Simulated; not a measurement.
# Zn (Fm-3m): equation of state

Aim: energy against volume of Zn in PBEsol, for its equilibrium volume and stiffness.

Program: an electronic-structure code. These are calculated values, not measurements. Logs are shortened: lines on timing, memory, paths and dates and some standing lists are left out, and cuts for length are marked.

### 1 The structure

It takes space group Fm-3m (No. 225, cubic). The conventional cell has a = 3.930 Å, b = 3.930 Å, c = 3.930 Å, α = 90.00°, β = 90.00°, γ = 90.00°. Around Zn (site symmetry m-3m) lie 12 Zn at 2.78 Å.

This isn't the form of Zn at room conditions, which is hcp.

### 2 Single point, PBEsol, 14.26 Å³/atom (volume scaled by 0.94)

Input file input.yaml:

```yaml
crystal:
  lattice:
    - [0.0, 1.9246672763, 1.9246672763]
    - [1.9246672763, 0.0, 1.9246672763]
    - [1.9246672763, 1.9246672763, 0.0]
  atoms:
    - { symbol: Zn, position: [0.0, 0.0, 0.0] }
hamiltonian:
  xc: pbesol
  pseudopotentials: { kind: paw }
kpoints:
  mp_grid: { grid: [12, 12, 12] }
scf:
  occupations: { method: fermi_dirac, width: 0.05 }
output:
  forces: true
  stress: true
  eigenvalues: true
```

Potentials or basis: built-in PAW.

The run is started by

```console
dft run input.yaml --threads 2 --pin off --max-ram 5632MiB --backend cpu --events-out ev --progress --plain --runs-dir out
```

Output:

```text
Warning: RAYON_NUM_THREADS=2 ignored (pool sized by the plan → 2); use --threads N
Engine: dft, aarch64-unknown-linux-gnu
Pseudopotentials: kind: paw
Pseudopotential: Zn, paw, valence charge 12, recommended cutoff 420 eV (normal), Zn.paw
Functional definition: PBEsol
  exchange = pbesol_x
  correlation = pbesol_c
Crystal: 1 atoms, lattice volume = 14.259 Å³
Basis set: ecut = 420 eV, 283 PW (Γ), exchange–correlation on 40×40×40 points (8 copies of the dense FFT grid, shifted against one another)
Bands: 10, of which v1, the nominal top of the filled ones, is band 6 counted from 1 (5 counted from 0)
Symmetry: 48 space group operations
Space group: Fm-3m (ITA 225), of the structure as read, at distance tolerance 2.4e-5 Å
k-points: 72 of 1728
Non-local potential: Zn, projectors of the file, l = 0: 2, l = 1: 2, l = 2: 3, l = 3: 1
PAW form: soft (Blöchl's): semilocal exchange-correlation on the pseudo side does not see the compensation charge
PAW frozen core: Zn, regenerated for the run's functional, and the local potential with it (the file was generated under x = pbe(κ = 0.804, μ = 0.2195149727645171), c = pbe(β = 0.06672455060314922))
PAW one-centre angular grid: Zn, 590 points (default); XC on 64 Gauss nodes
Initial density: superposition of atomic densities (neutral atoms: chi_scale 0, normalization atom), corrected by the library's trained network
Initial wavefunctions: pseudopotential atomic-orbital guess
Functional: x = pbesol(κ = 0.804, μ = 0.12345679012345678), c = pbesol(β = 0.046)
SCF iter   1: F=—  HF=-3280.872978 eV  |F-HF|=—  |Δ(HF+E_count)|=         —  Δρ=4.75e-3  dr2=1.66e-3  ethr=1.77e-3  ⟨swp⟩=5.2  Hψ=4662  notcnv=0
preconditioner: auto → none  [insulator: Δε(μ)=0.130 eV  Ē_g=17.551 eV  σ=0.050 eV  W_gap=0.52  n_scr=0 (ndim 8)  ℏωp=34.1 eV  f_vac=0.000  D(μ)=0.31/eV (n_scr^D=0)  ε∞_Penn≈4.8]
SCF iter   2: F=—  HF=-3280.872586 eV  |F-HF|=—  |Δ(HF+E_count)|=   3.91e-4  Δρ=1.95e-3  dr2=3.07e-4  ethr=1.39e-5  ⟨swp⟩=2.1  Hψ=1980  notcnv=0
SCF iter   3: F=—  HF=-3280.872364 eV  |F-HF|=—  |Δ(HF+E_count)|=   2.23e-4  Δρ=5.23e-4  dr2=1.51e-5  ethr=2.55e-6  ⟨swp⟩=2.0  Hψ=1137  notcnv=0
SCF iter   4: F=—  HF=-3280.872369 eV  |F-HF|=—  |Δ(HF+E_count)|=   5.50e-6  Δρ=8.05e-5  dr2=5.77e-7  ethr=1.26e-7  ⟨swp⟩=2.2  Hψ=1144  notcnv=0
iter 5 did not close the SCF: its close was put off for the readings that it lacked (scf_convergence_deferred on its scf_iter line)
SCF iter   5: F=-3280.872369 eV  HF=-3280.872369 eV  |F-HF|=3.95e-10  |Δ(HF+E_count)|=   2.43e-7  Δρ=5.98e-6  dr2=2.39e-9  ethr=4.81e-9  ⟨swp⟩=2.0  Hψ=1078  notcnv=0
SCF iter   6: F=-3280.872369 eV  HF=-3280.872369 eV  |F-HF|=3.77e-11  |Δ(HF+E_count)|=   2.14e-9  Δρ=7.56e-7  dr2=5.38e-11  ethr=1.99e-11  ⟨swp⟩=2.0  Hψ=2440  notcnv=0
SCF 1 converged in 6 iterations: F = -3280.872369 eV  dr2 = 5.38e-11
SCF converged after 6 iterations
Free energy (F): -3280.872369 eV
Harris-Foulkes:  -3280.872369 eV  (|F-HF|=3.77e-11)
Internal energy: -3280.869623 eV  (E = F + TS)
E sigma→0 (E₀):  -3280.870996 eV
Entropy (-TS):   -0.002746 eV (-2.746 meV/atom)
Fermi energy:    11.764640 eV
--- Per-component energies (eV) ---
  E_band       = 57.300096
  E_kinetic    = 131.692138
  E_local      = -1489.955891  (includes V_loc(G=0)·N_el)
  E_nonlocal   = 611.539976
  E_hartree    = 624.068790
  E_xc         = -136.669214
  E_vxc        = -53.758017  (∫ρ·V_xc dr)
  E_paw        = -1787.461966  (= ΣΔE_a)
  E_vpaw       = -390.354986  (= ΣTr[D̂ρ^β])
  E_aug_tail   = -0.000364  (compensation charges beyond the density's cutoff)
  E_ewald      = -1234.880446
  E_core_change = 0.797355  (= ΣΔE_core)
  E_smearing   = -0.002746  (= −TS)
  E_closure    = 0.000000  (closes the sum)
  Σ components = -3280.872369   (vs F -3280.872369, Δ=0.00e0)
--- Forces (eV/Å), atoms counted from 1 ---
  atom   1  Zn    -0.00000000    -0.00000000     0.00000000
  max |Σ_I F_I| component: 1.89e-31 eV/Å
--- Stress (GPa, compression-positive) ---
       -0.943940      -0.000000      -0.000000
       -0.000000      -0.943940       0.000000
       -0.000000       0.000000      -0.943940
  P = ⅓ Tr σ = -0.9439 GPa (-9.439 kbar)
--- Band table (eV; the first three rows and the last of 72) ---
  k-point 0: bands = ["0.9430", "4.0756", "4.0756", "4.0756", "4.5077", "4.5077", "30.7703", "30.8356", "30.8356", "30.8356"]
  k-point 1: bands = ["1.1612", "4.0560", "4.1016", "4.1016", "4.5004", "4.5004", "27.5024", "30.1717", "30.1717", "30.7278"]
  k-point 2: bands = ["1.7902", "4.0309", "4.1535", "4.1535", "4.5012", "4.5012", "23.3426", "29.2122", "29.2122", "30.5332"]
  k-point 71: bands = ["3.6705", "3.9491", "3.9491", "4.5292", "4.9063", "14.0941", "14.0941", "15.2557", "15.9509", "34.2985"]
```

It took 0.5 s on 2 threads of Arm Neoverse V2, shared host; peak memory 0.26 GiB.

What came out:

```
Free energy            : -3280.8724 eV
Pressure               : -0.9 GPa
Band gap on the k mesh : none (metal or under the smearing width)
```

Caveat: the PAW data sets come from PBE, with cores solved anew for the run's functional, which leaves a small shift of forces and pressure.

### 3 Single point, PBEsol, 14.56 Å³/atom (volume scaled by 0.96)

input.yaml: that of step 2 with these lines changed.

```diff
@@ -2,5 +2,5 @@
   lattice:
-    - [0.0, 1.9246672763, 1.9246672763]
-    - [1.9246672763, 0.0, 1.9246672763]
-    - [1.9246672763, 1.9246672763, 0.0]
+    - [0.0, 1.9382217178, 1.9382217178]
+    - [1.9382217178, 0.0, 1.9382217178]
+    - [1.9382217178, 1.9382217178, 0.0]
   atoms:
```

Potentials or basis: built-in PAW.

The run is started by

```console
dft run input.yaml --threads 2 --pin off --max-ram 5632MiB --backend cpu --events-out ev --progress --plain --runs-dir out
```

Run time: 0.5 s. Hardware: 2 threads of Arm Neoverse V2, shared host; peak memory 0.26 GiB.

It converged, with:

| Item | Value |
| --- | --- |
| Free energy | -3280.8690 eV |
| Pressure | -2.6 GPa |
| Band gap on the k mesh | none (metal or under the smearing width) |

Caveat: the PAW data sets come from PBE, with cores solved anew for the run's functional, which leaves a small shift of forces and pressure.

### 4 Single point, PBEsol, 14.87 Å³/atom (volume scaled by 0.98)

input.yaml: that of step 3 with these lines changed.

```diff
@@ -2,5 +2,5 @@
   lattice:
-    - [0.0, 1.9382217178, 1.9382217178]
-    - [1.9382217178, 0.0, 1.9382217178]
-    - [1.9382217178, 1.9382217178, 0.0]
+    - [0.0, 1.9515891866, 1.9515891866]
+    - [1.9515891866, 0.0, 1.9515891866]
+    - [1.9515891866, 1.9515891866, 0.0]
   atoms:
```

The run is started by

```console
dft run input.yaml --threads 2 --pin off --max-ram 5632MiB --backend cpu --events-out ev --progress --plain --runs-dir out
```

It took 0.51 s on 2 threads of Arm Neoverse V2, shared host; peak memory 0.26 GiB.

It converged, with:

| Quantity | Value |
| --- | --- |
| Free energy | -3280.8628 eV |
| Pressure | -4.0 GPa |
| Band gap on the k mesh | none (metal or under the smearing width) |

Caveat: the PAW data sets come from PBE, with cores solved anew for the run's functional, which leaves a small shift of forces and pressure.

### 5 Single point, PBEsol, 15.17 Å³/atom

input.yaml: that of step 4 with these lines changed.

```diff
@@ -2,5 +2,5 @@
   lattice:
-    - [0.0, 1.9515891866, 1.9515891866]
-    - [1.9515891866, 0.0, 1.9515891866]
-    - [1.9515891866, 1.9515891866, 0.0]
+    - [0.0, 1.964776, 1.964776]
+    - [1.964776, 0.0, 1.964776]
+    - [1.964776, 1.964776, 0.0]
   atoms:
```

The run is started by

```console
dft run input.yaml --threads 2 --pin off --max-ram 5632MiB --backend cpu --events-out ev --progress --plain --runs-dir out
```

Wall time 0.54 s (2 threads of Arm Neoverse V2, shared host); peak memory 0.26 GiB.

It converged, with:

```
Free energy            : -3280.8541 eV
Pressure               : -5.2 GPa
Band gap on the k mesh : none (metal or under the smearing width)
```

Caveat: the PAW data sets come from PBE, with cores solved anew for the run's functional, which leaves a small shift of forces and pressure.

### 6 Single point, PBEsol, 15.47 Å³/atom (volume scaled by 1.02)

input.yaml: that of step 5 with these lines changed.

```diff
@@ -2,5 +2,5 @@
   lattice:
-    - [0.0, 1.964776, 1.964776]
-    - [1.964776, 0.0, 1.964776]
-    - [1.964776, 1.964776, 0.0]
+    - [0.0, 1.9777881408, 1.9777881408]
+    - [1.9777881408, 0.0, 1.9777881408]
+    - [1.9777881408, 1.9777881408, 0.0]
   atoms:
```

Potentials or basis: built-in PAW.

The run is started by

```console
dft run input.yaml --threads 2 --pin off --max-ram 5632MiB --backend cpu --events-out ev --progress --plain --runs-dir out
```

Run time: 0.53 s. Hardware: 2 threads of Arm Neoverse V2, shared host; peak memory 0.26 GiB.

Results (log left out):

```yaml
Free_energy: -3280.8433 eV
Pressure: -6.3 GPa
Band_gap_on_the_k_mesh: none (metal or under the smearing width)
```

Caveat: the PAW data sets come from PBE, with cores solved anew for the run's functional, which leaves a small shift of forces and pressure.

### 7 Single point, PBEsol, 15.78 Å³/atom (volume scaled by 1.04)

Input file input.yaml:

```yaml
crystal:
  lattice:
    - [0.0, 1.9906312808, 1.9906312808]
    - [1.9906312808, 0.0, 1.9906312808]
    - [1.9906312808, 1.9906312808, 0.0]
  atoms:
    - { symbol: Zn, position: [0.0, 0.0, 0.0] }
hamiltonian:
  xc: pbesol
  pseudopotentials: { kind: paw }
kpoints:
  mp_grid: { grid: [12, 12, 12] }
scf:
  occupations: { method: fermi_dirac, width: 0.05 }
output:
  forces: true
  stress: true
  eigenvalues: true
  write_density: true
  write_potential: true
  elf: true
  volumetric_format: npy
```

The run is started by

```console
dft run input.yaml --threads 2 --pin off --max-ram 5632MiB --backend cpu --events-out ev --progress --plain --runs-dir out
```

Run time: 0.66 s. Hardware: 2 threads of Arm Neoverse V2, shared host; peak memory 0.26 GiB.

Results (log left out):

```
Free energy            : -3280.8305 eV
Pressure               : -7.2 GPa
Band gap on the k mesh : none (metal or under the smearing width)
```

Caveat: the PAW data sets come from PBE, with cores solved anew for the run's functional, which leaves a small shift of forces and pressure.

### 8 Single point, PBEsol, 16.08 Å³/atom (volume scaled by 1.06)

Input file input.yaml:

```yaml
crystal:
  lattice:
    - [0.0, 2.0033108028, 2.0033108028]
    - [2.0033108028, 0.0, 2.0033108028]
    - [2.0033108028, 2.0033108028, 0.0]
  atoms:
    - { symbol: Zn, position: [0.0, 0.0, 0.0] }
hamiltonian:
  xc: pbesol
  pseudopotentials: { kind: paw }
kpoints:
  mp_grid: { grid: [12, 12, 12] }
scf:
  occupations: { method: fermi_dirac, width: 0.05 }
output:
  forces: true
  stress: true
  eigenvalues: true
```

The run is started by

```console
dft run input.yaml --threads 2 --pin off --max-ram 5632MiB --backend cpu --events-out ev --progress --plain --runs-dir out
```

Wall time 0.52 s (2 threads of Arm Neoverse V2, shared host); peak memory 0.26 GiB.

Results (log left out):

```
Free energy            : -3280.8161 eV
Pressure               : -8.0 GPa
Band gap on the k mesh : none (metal or under the smearing width)
```

Caveat: the PAW data sets come from PBE, with cores solved anew for the run's functional, which leaves a small shift of forces and pressure.

### 9 Equation of state, PBEsol

Potentials or basis: built-in PAW.

No new run: the results of the series are fitted here.

What came out:

```yaml
Equilibrium_volume: "14.10 Å³/atom (rough: see the caveat)"
Bulk_modulus: 86 GPa (rough)
```

Energy against volume, from the lowest point:
```tsv
volume (Å³/atom)	energy (meV/atom)
14.259	0.00
14.563	3.37
14.866	9.53
15.169	18.25
15.473	29.11
15.776	41.85
16.080	56.24
```

Caveat: the minimum lies near or beyond the end of the volumes run.
